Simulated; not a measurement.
# YSb (Fm-3m) in the unnamed code: further runs

Aim: see how the results for YSb move with the level of theory and the settings. Levels: PBEsol, HSE06, PBE0. Tasks: single point.

Everything below comes from runs of the unnamed code. Logs are shortened: lines on timing, memory, paths and dates and some standing lists are left out, and cuts for length are marked.

## 1. The crystal as given

The structure is cubic, space group Fm-3m (No. 225). The conventional cell has a = 6.190 Å, b = 6.190 Å, c = 6.190 Å, α = 90.00°, β = 90.00°, γ = 90.00°. Sb (site symmetry m-3m) is surrounded by 6 Y at 3.10 Å. Around Y (site symmetry m-3m) lie 6 Sb at 3.10 Å.

## 2. Single point, PBEsol

File input.yaml:

```yaml
crystal:
  lattice:
    - [0.0, 3.095, 3.095]
    - [3.095, 0.0, 3.095]
    - [3.095, 3.095, 0.0]
  atoms:
    - { symbol: Sb, position: [0.0, 0.0, 0.0] }
    - { symbol: "Y", position: [0.5, 0.5, 0.5] }
kpoints:
  mp_grid: { grid: [6, 6, 6] }
scf:
  occupations: { method: fermi_dirac, width: 0.05 }
hamiltonian:
  xc: pbesol
  pseudopotentials: { kind: all_electron, datasets: crystal }
output:
  forces: true
  stress: true
  eigenvalues: true
  elf: true
  volumetric_format: npy
```

Potentials or basis: all-electron PAW datasets made for the crystal.

Command:

```sh
$ dft run input.yaml --threads 2 --pin off --max-ram 8192MiB --backend cpu --events-out ev --progress --plain --runs-dir out
```

The log of the run:

```text
Warning: RAYON_NUM_THREADS=2 ignored (pool sized by the plan → 2); use --threads N
hamiltonian.pseudopotentials.datasets: crystal makes datasets for this crystal and solves the spheres of its atoms anew in each pass: cutoff 240.0 eV, the density's 960.0 eV; for an error of 0.50 meV an atom under PBE, 1.0 meV for the cell; an energy difference from a run of another recipe may be off by several times the error for the cell, under r2SCAN by more, where some 0.1 meV an atom stays at smaller errors; Y in spheres of 1.376 Å, 11 of its electrons in bands; Sb in spheres of 1.376 Å, 15 of its electrons in bands
Engine: dft, x86_64-unknown-linux-gnu
Pseudopotentials: kind: all_electron
Pseudopotential: Sb, paw, valence charge 15, recommended cutoff 240 eV (normal), crystal/all_electron/pbesol/scalar/gaussian/Sb, Koelling and Harmon's equation, gaussian nucleus
Pseudopotential: Y, paw, valence charge 11, recommended cutoff 240 eV (normal), crystal/all_electron/pbesol/scalar/gaussian/Y, Koelling and Harmon's equation, gaussian nucleus
Functional definition: PBEsol
  exchange = pbesol_x
  correlation = pbesol_c
Crystal: 2 atoms, lattice volume = 59.294 Å³
Basis set: ecut = 240 eV, 531 PW (Γ), exchange–correlation on 48×48×48 points (8 copies of the dense FFT grid, shifted against one another)
Bands: 17, of which v1, the nominal top of the filled ones, is band 13 counted from 1 (12 counted from 0)
Symmetry: 48 space group operations
Space group: Fm-3m (ITA 225), of the structure as read, at distance tolerance 3.9e-5 Å
k-points: 16 of 216
Non-local potential: Sb, projectors of the file, l = 0: 1, l = 1: 1, l = 2: 2
Non-local potential: Y, projectors of the file, l = 0: 2, l = 1: 2, l = 2: 2
PAW form: soft (Blöchl's): semilocal exchange-correlation on the pseudo side does not see the compensation charge
PAW one-centre angular grid: Sb, 590 points (default); XC on its mesh's 1863 points in the sphere
PAW one-centre angular grid: Y, 590 points (default); XC on its mesh's 1893 points in the sphere
Initial density: superposition of atomic densities (neutral atoms: chi_scale 0, normalization atom)
Initial wavefunctions: pseudopotential atomic-orbital guess
Functional: x = pbesol(κ = 0.804, μ = 0.12345679012345678), c = pbesol(β = 0.046)
iter 1 solved again at ethr=2.79e-3 eV; its pass at ethr=1.00e-1 eV (dr2=7.25e-1 eV) is discarded
SCF iter   1: F=—  HF=-268360.124236 eV  |F-HF|=—  |Δ(HF+E_count)|=         —  Δρ=2.69e-2  dr2=7.02e-1  ethr=2.79e-3  ⟨swp⟩=3.6  Hψ=1371  notcnv=0
preconditioner: auto → none  [insulator: Δε(μ)=0.304 eV  Ē_g=6.847 eV  σ=0.050 eV  W_gap=0.91  n_scr=14 (ndim 8)  ℏωp=13.6 eV  f_vac=0.000  D(μ)=0.09/eV (n_scr^D=0)  ε∞_Penn≈5.0]
iter 2 solved again at ethr=2.61e-4 eV; its pass at ethr=2.70e-3 eV (dr2=6.79e-2 eV) is discarded
SCF iter   2: F=—  HF=-268359.965854 eV  |F-HF|=—  |Δ(HF+E_count)|=   1.58e-1  Δρ=1.08e-2  dr2=7.41e-2  ethr=2.61e-4  ⟨swp⟩=2.2  Hψ=1341  notcnv=0
SCF iter   3: F=—  HF=-268359.952196 eV  |F-HF|=—  |Δ(HF+E_count)|=   1.37e-2  Δρ=5.10e-3  dr2=1.28e-2  ethr=2.61e-4  ⟨swp⟩=3.2  Hψ=665  notcnv=0
SCF iter   4: F=—  HF=-268359.952055 eV  |F-HF|=—  |Δ(HF+E_count)|=   1.41e-4  Δρ=1.57e-3  dr2=1.36e-3  ethr=4.91e-5  ⟨swp⟩=2.0  Hψ=488  notcnv=0
SCF iter   5: F=—  HF=-268359.953716 eV  |F-HF|=—  |Δ(HF+E_count)|=   1.66e-3  Δρ=2.30e-4  dr2=2.04e-5  ethr=5.24e-6  ⟨swp⟩=3.0  Hψ=668  notcnv=0
SCF iter   6: F=—  HF=-268359.953729 eV  |F-HF|=—  |Δ(HF+E_count)|=   1.31e-5  Δρ=6.71e-5  dr2=1.79e-6  ethr=7.85e-8  ⟨swp⟩=3.2  Hψ=540  notcnv=0
SCF iter   7: F=—  HF=-268359.953730 eV  |F-HF|=—  |Δ(HF+E_count)|=   1.00e-6  Δρ=1.12e-5  dr2=7.75e-8  ethr=6.89e-9  ⟨swp⟩=3.0  Hψ=554  notcnv=0
SCF iter   8: F=-268359.953730 eV  HF=-268359.953730 eV  |F-HF|=1.75e-10  |Δ(HF+E_count)|=   2.39e-9  Δρ=1.21e-6  dr2=3.56e-10  ethr=2.98e-10  ⟨swp⟩=3.4  Hψ=644  notcnv=0
SCF 1 converged in 8 iterations: F = -268359.953731 eV  dr2 = 3.56e-10
  Residual-converged pass: ⟨swp⟩=3.7  Hψ=541  notcnv=0  max |occ|·‖R‖ = 5.2e-6 eV (tolerance 5.3e-6 eV)  dr2=4.08e-10  dr2_onsite=1.68e-9  max |Δocc| = 4.0e-11
SCF converged after 8 iterations
Free energy (F): -268359.953731 eV
Harris-Foulkes:  -268359.953731 eV  (|F-HF|=1.75e-10)
Internal energy: -268359.948711 eV  (E = F + TS)
E sigma→0 (E₀):  -268359.951221 eV
Entropy (-TS):   -0.005020 eV (-2.510 meV/atom)
Past the cutoff: the bands carry plane waves up to 1.75 times it, of which those up to 1.5 times it add -0.000305 eV an atom, each by itself; the spheres take 0.000450 eV an atom off the energy for waves past 1.75 times it
By the cutoff:   a pressure is off by up to 0.007 GPa (1.2 times the spheres' own share and the shells' term, over an atom's volume, and 0.004 GPa: a bound that held against runs at twice the plane waves)
Past the cutoffs: a stress includes 0.0019 GPa for waves and charges beyond them, in addition to the slope of what the spheres take
In the spheres:  the bands' charges fall short by 9.7e-7 e at most (sound up to 1e-3)
Fermi energy:    11.863998 eV
--- Per-component energies (eV) ---
  E_band       = -217.863634
  E_kinetic    = 272.944302
  E_local      = -1699.658393  (includes V_loc(G=0)·N_el)
  E_nonlocal   = 132.201450
  E_hartree    = 792.615096
  E_xc         = -151.260882
  E_vxc        = -194.435210  (∫ρ·V_xc dr)
  E_paw        = -270639.092605  (= ΣΔE_a)
  E_vpaw       = -5509.884083  (= ΣTr[D̂ρ^β])
  E_ewald      = -2263.435992
  E_smearing   = -0.005020  (= −TS)
  E_closure    = 5195.738313  (closes the sum)
  Σ components = -268359.953731   (vs F -268359.953731, Δ=0.00e0)
  The terms above E_closure are by the made datasets' own strengths, without shells solved beside the bands.
--- Forces (eV/Å), atoms counted from 1 ---
  atom   1  Sb    -0.00000000     0.00000000     0.00000000
  atom   2  Y      0.00000000    -0.00000000     0.00000000
  max |Σ_I F_I| component: 2.10e-29 eV/Å
--- Stress (GPa, compression-positive) ---
       -2.115989       0.000000      -0.000000
       -0.000000      -2.115989      -0.000000
       -0.000000      -0.000000      -2.115989
  P = ⅓ Tr σ = -2.1160 GPa (-21.160 kbar)
--- Band table (eV; the first three rows and the last of 16) ---
  k-point 0: bands = ["-30.7352", "-15.8758", "-15.8758", "-15.8428", "-15.8428", "-15.8428", "-10.7198", "-10.7198", "-10.7198", "2.1803", "12.7813", "12.7813", "12.7813", "13.1226", "13.1226"]
  k-point 1: bands = ["-30.7340", "-15.8776", "-15.8776", "-15.8427", "-15.8421", "-15.8421", "-10.7454", "-10.7177", "-10.7177", "2.4627", "10.8151", "11.5702", "11.5702", "13.5123", "13.5123"]
  k-point 2: bands = ["-30.7315", "-15.8812", "-15.8812", "-15.8424", "-15.8406", "-15.8406", "-10.7958", "-10.7134", "-10.7134", "3.1590", "8.7706", "10.6017", "10.6017", "14.1342", "14.3113"]
  k-point 15: bands = ["-30.7291", "-15.8778", "-15.8735", "-15.8429", "-15.8392", "-15.8372", "-10.7896", "-10.7652", "-10.7472", "3.4889", "9.3517", "10.0629", "10.1034", "13.3876", "14.7700"]
```

Run time: 4.6 s. Hardware: 2 threads of AMD EPYC 7R43 (Zen 3), shared host; peak memory 0.42 GiB.

Results:

```yaml
Free_energy: -268359.9537 eV
Pressure: -2.1 GPa
Band_gap_on_the_k_mesh: none (metal or under the smearing width)
```

Levels at points of the mesh, in eV from the Fermi level:
```
             k point  band 10  band 11  band 12  band 13  band 14  band 15
  (0.00, 0.00, 0.00)    -9.68     0.92     0.92     0.92     1.26     1.26
 (0.00, 0.00, -0.50)    -8.23    -4.02    -1.60    -1.60     3.06     3.06
(0.00, -0.50, -0.50)    -8.53    -2.71    -0.56    -0.56    -0.28     2.70
```

Caveat: the k mesh is thin for a metal, which can move the energy by tens of meV per atom. The run has no spin-orbit coupling, so splittings on Sb are missing.

## 3. Single point, HSE06

Changes to input.yaml since step 2:

```diff
@@ -13,3 +13,3 @@
 hamiltonian:
-  xc: pbesol
+  xc: hse06
   pseudopotentials: { kind: all_electron, datasets: crystal }
@@ -18,4 +18 @@
   stress: true
-  eigenvalues: true
-  elf: true
-  volumetric_format: npy
```

Potentials or basis: all-electron PAW datasets made for the crystal.

Command:

```sh
$ dft run input.yaml --threads 2 --pin off --max-ram 8192MiB --backend cpu --events-out ev --progress --plain --runs-dir out
```

The log of the run:

```text
Warning: RAYON_NUM_THREADS=2 ignored (pool sized by the plan → 2); use --threads N
hamiltonian.pseudopotentials.datasets: crystal makes datasets for this crystal and solves the spheres of its atoms anew in each pass: cutoff 270.0 eV, the density's 1080.0 eV;, for an error of 0.50 meV an atom under PBE, 1.0 meV for the cell; an energy difference from a run of another recipe may be off by several times the error for the cell, under r2SCAN by more, where some 0.1 meV an atom stays at smaller errors; Y in spheres of 1.376 Å, 11 of its electrons in bands; Sb in spheres of 1.376 Å, 15 of its electrons in bands
[... 2 set-up lines as earlier in the session ...]
Pseudopotential: Sb, paw, valence charge 15, recommended cutoff 270 eV (normal), crystal/all_electron/pbe/scalar/gaussian/Sb, Koelling and Harmon's equation, gaussian nucleus
Pseudopotential: Y, paw, valence charge 11, recommended cutoff 270 eV (normal), crystal/all_electron/pbe/scalar/gaussian/Y, Koelling and Harmon's equation, gaussian nucleus
Functional definition: HSE06
  parameter a = 0.25
  parameter omega = 0.11/bohr
  exchange = pbe_x - a*pbe_x_sr(omega) + a*exact_x_sr(omega)
  correlation = pbe_c
Crystal: 2 atoms, lattice volume = 59.294 Å³
Basis set: ecut = 270 eV, 609 PW (Γ), exchange–correlation on 48×48×48 points (8 copies of the dense FFT grid, shifted against one another)
Bands: 17, of which v1, the nominal top of the filled ones, is band 13 counted from 1 (12 counted from 0)
[... 2 set-up lines as earlier in the session ...]
k-points: 16 of 216
[... 7 set-up lines as earlier in the session ...]
Functional: x = pbe(κ = 0.804, μ = 0.2195149727645171) + 0.25 (exact − pbe) at short range (hse, ω = 0.20786987370883472 Å⁻¹), c = pbe(β = 0.06672455060314922); HSE06 as pw.x's `hse` composes it (authors' and Libxc's form: `xc: wpbeh`)
iter 1 solved again at ethr=2.75e-3 eV; its pass at ethr=1.00e-1 eV (dr2=7.14e-1 eV) is discarded
SCF iter   1: F=—  HF=-268490.000718 eV  |F-HF|=—  |Δ(HF+E_count)|=         —  Δρ=2.65e-2  dr2=6.85e-1  ethr=2.75e-3  ⟨swp⟩=3.4  Hψ=1373  notcnv=0
preconditioner: auto → none  [insulator: Δε(μ)=0.303 eV  Ē_g=6.830 eV  σ=0.050 eV  W_gap=0.91  n_scr=14 (ndim 8)  ℏωp=13.6 eV  f_vac=0.000  D(μ)=0.09/eV (n_scr^D=0)]
iter 2 solved again at ethr=2.57e-4 eV; its pass at ethr=2.64e-3 eV (dr2=6.69e-2 eV) is discarded
[... 11 lines left out ...]
SCF 1 converged in 12 iterations: F = -268490.803610 eV  dr2 = 1.02e-9
  Residual-converged pass: ⟨swp⟩=3.4  Hψ=494  notcnv=0  max |occ|·‖R‖ = 5.2e-6 eV (tolerance 5.3e-6 eV)  dr2=1.69e-9  dr2_onsite=1.79e-9  max |Δocc| = 8.8e-7
hybrid outer 1: dexx = +6.754e-11 eV
hybrid SCF converged: 1 outer / 12 inner (+0 warm-up), last move |dexx| = 6.75e-11 eV
Stability not checked: this state was not tested for a lower state beside it, because the functional holds exact exchange (a hybrid, or Hartree-Fock), whose exchange loop this test does not read (fock_operator; see scf.lower_state_search)
Free energy (F): -268490.803610 eV
Harris-Foulkes:  -268490.803610 eV  (|F-HF|=1.22e-9)
Internal energy: -268490.802917 eV  (E = F + TS)
E sigma→0 (E₀):  -268490.803263 eV
Entropy (-TS):   -0.000693 eV (-0.346 meV/atom)
Past the cutoff: the bands carry plane waves up to 1.75 times it, of which those up to 1.5 times it add -0.000288 eV an atom, each by itself; the spheres take 0.000442 eV an atom off the energy for waves past 1.75 times it
Past the cutoffs: a stress includes 0.0007 GPa for waves and charges beyond them, in addition to the slope of what the spheres take
In the spheres:  the bands' charges fall short by 6.5e-6 e at most (sound up to 1e-3)
Fermi energy:    12.026765 eV
--- Per-component energies (eV) ---
  E_band       = -264.431950
  E_kinetic    = 270.933477
  E_local      = -1698.725380  (includes V_loc(G=0)·N_el)
  E_nonlocal   = 133.266704
  E_hartree    = 792.264953
  E_xc         = -123.777884
  E_vxc        = -156.580888  (∫ρ·V_xc dr)
  E_exx        = -67.715377  (= α·E_x^exact, valence–valence)
  E_paw        = -270612.071344  (= ΣΔE_a)
  E_vpaw       = -5340.881811  (= ΣTr[D̂ρ^β])
  E_ewald      = -2263.435992
  E_smearing   = -0.000693  (= −TS)
  E_closure    = 5078.457926  (closes the sum)
  Σ components = -268490.803610   (vs F -268490.803610, Δ=0.00e0)
  The terms above E_closure are by the made datasets' own strengths, without shells solved beside the bands.
--- Forces (eV/Å), atoms counted from 1 ---
  atom   1  Sb    -0.00000000    -0.00000000    -0.00000000
  atom   2  Y      0.00000000     0.00000000     0.00000000
  max |Σ_I F_I| component: 1.16e-17 eV/Å
--- Stress (GPa, compression-positive) ---
        0.087211      -0.000000      -0.000000
       -0.000000       0.087211       0.000000
       -0.000000      -0.000000       0.087211
  P = ⅓ Tr σ = 0.0872 GPa (0.872 kbar)
--- Band table (eV; the first three rows and the last of 16) ---
  k-point 0: bands = ["-34.1434", "-18.2282", "-18.2282", "-18.1974", "-18.1974", "-18.1974", "-12.7522", "-12.7522", "-12.7522", "1.0155", "12.7322", "12.7322", "12.7322", "13.6307", "13.6307"]
  k-point 1: bands = ["-34.1419", "-18.2298", "-18.2298", "-18.1971", "-18.1965", "-18.1965", "-12.7832", "-12.7498", "-12.7498", "1.3377", "10.6592", "11.4702", "11.4702", "14.0492", "14.0493"]
  k-point 2: bands = ["-34.1388", "-18.2333", "-18.2333", "-18.1967", "-18.1947", "-18.1947", "-12.8445", "-12.7448", "-12.7448", "2.1387", "8.3275", "10.3620", "10.3620", "14.6944", "14.9700"]
  k-point 15: bands = ["-34.1356", "-18.2295", "-18.2249", "-18.1975", "-18.1931", "-18.1908", "-12.8399", "-12.8087", "-12.7858", "2.5423", "8.8530", "9.7300", "9.7788", "13.8183", "15.3133"]
```

It took 4.9 min on 2 threads of AMD EPYC 7R43 (Zen 3), shared host; peak memory 1 GiB.

What came out:

| Quantity | Value |
| --- | --- |
| Free energy | -268490.8036 eV |
| Pressure | 0.1 GPa |
| Band gap on the k mesh | none (metal or under the smearing width) |

Caveat: the k mesh is thin for a metal, which can move the energy by tens of meV per atom.

## 4. Single point, PBE0

Changes to input.yaml since step 3:

```diff
@@ -13,3 +13,3 @@
 hamiltonian:
-  xc: hse06
+  xc: pbe0
   pseudopotentials: { kind: all_electron, datasets: crystal }
```

Command:

```sh
$ dft run input.yaml --threads 2 --pin off --max-ram 8192MiB --backend cpu --events-out ev --progress --plain --runs-dir out
```

It took 3.8 min on 2 threads of AMD EPYC 7R43 (Zen 3), shared host; peak memory 0.99 GiB.

It converged, with:

| Item | Value |
| --- | --- |
| Free energy | -268489.7623 eV |
| Pressure | 0.1 GPa |
| Band gap on the k mesh | none (metal or under the smearing width) |

Levels at points of the mesh, in eV from the Fermi level:
| k point | band 9 | band 10 | band 11 | band 12 | band 13 | band 14 | band 15 |
| --- | --- | --- | --- | --- | --- | --- | --- |
| (0.00, 0.00, 0.00) | -25.28 | -11.51 | 0.74 | 0.74 | 0.74 | 1.83 | 1.83 |
| (0.00, 0.00, -0.50) | -25.27 | -9.82 | -5.29 | -2.50 | -2.50 | 3.99 | 3.99 |
| (0.00, -0.50, -0.50) | -25.33 | -10.16 | -3.91 | -1.37 | -1.37 | -0.32 | 3.33 |

Caveat: the k mesh is thin for a metal, which can move the energy by tens of meV per atom.

## 5. Single point, PBEsol

File input.yaml:

```yaml
crystal:
  lattice:
    - [0.0, 3.095, 3.095]
    - [3.095, 0.0, 3.095]
    - [3.095, 3.095, 0.0]
  atoms:
    - { symbol: Sb, position: [0.0, 0.0, 0.0] }
    - { symbol: "Y", position: [0.5, 0.5, 0.5] }
kpoints:
  mp_grid: { grid: [5, 5, 5] }
scf:
  occupations: { method: fermi_dirac, width: 0.03 }
hamiltonian:
  xc: pbesol
  pseudopotentials: { kind: all_electron, lapw: { basis_error: 0.001 } }
output:
  forces: true
  stress: true
  eigenvalues: true
```

Potentials or basis: all-electron LAPW, scalar-relativistic.

Command:

```sh
$ dft run input.yaml --threads 1 --pin off --max-ram 3072MiB --backend cpu --events-out ev --progress --plain --runs-dir out
```

Run time: 2.9 s. Hardware: 1 thread of Intel Xeon 6975P-C (Granite Rapids), shared host; peak memory 0.29 GiB.

The run converged. Its results:

* Free energy: -268359.9428 eV
* Pressure: -2.1 GPa
* Band gap on the k mesh: none (metal or under the smearing width)

Levels at points of the mesh, in eV from the Fermi level:
| k point | band 23 | band 24 | band 25 | band 26 | band 27 | band 28 |
| --- | --- | --- | --- | --- | --- | --- |
| (0.00, 0.00, 0.00) | 1.06 | 1.06 | 1.06 | 1.40 | 1.40 | 1.40 |

Caveat: the k mesh is thin for a metal, which can move the energy by tens of meV per atom.

## 6. The reference run

An earlier run on the cell as given: functional PBEsol; potentials or basis all-electron LAPW, scalar-relativistic; cutoff 182 eV (chosen from the basis error); basis error allowed 0.001 eV/atom; k mesh 8 × 8 × 8; occupations fermi-dirac, width 0.05 eV; no spin polarisation.

- Pressure: -2.1 GPa
- Band gap on the k mesh: none (metal or under the smearing width)
- Loewdin charges: Sb -0.44; Y +0.49 e

## 7. The runs side by side

| level | potentials or basis | k mesh | cutoff (eV) | smearing | basis error allowed | gap on the mesh (eV) | pressure (GPa) |
| --- | --- | --- | --- | --- | --- | --- | --- |
| PBEsol | all-electron PAW datasets made for the crystal | 6 × 6 × 6 | 240 | fermi-dirac 0.05 eV | - | none | -2.1 |
| HSE06 | all-electron PAW datasets made for the crystal | 6 × 6 × 6 | 270 | fermi-dirac 0.05 eV | - | none | 0.1 |
| PBE0 | all-electron PAW datasets made for the crystal | 6 × 6 × 6 | 270 | fermi-dirac 0.05 eV | - | none | 0.1 |
| PBEsol | all-electron LAPW, scalar-relativistic | 5 × 5 × 5 | 182 | fermi-dirac 0.03 eV | 0.001 eV/atom | none | -2.1 |
| PBEsol | all-electron LAPW, scalar-relativistic | 8 × 8 × 8 | 182 | fermi-dirac 0.05 eV | 0.001 eV/atom | none | -2.1 |

Alike in all rows: task single point; no spin polarisation; cell as given.

Caveats: the k mesh is thin for a metal, which can move the energy by tens of meV per atom (some runs).

Compare energies only between runs with the same functional and basis.
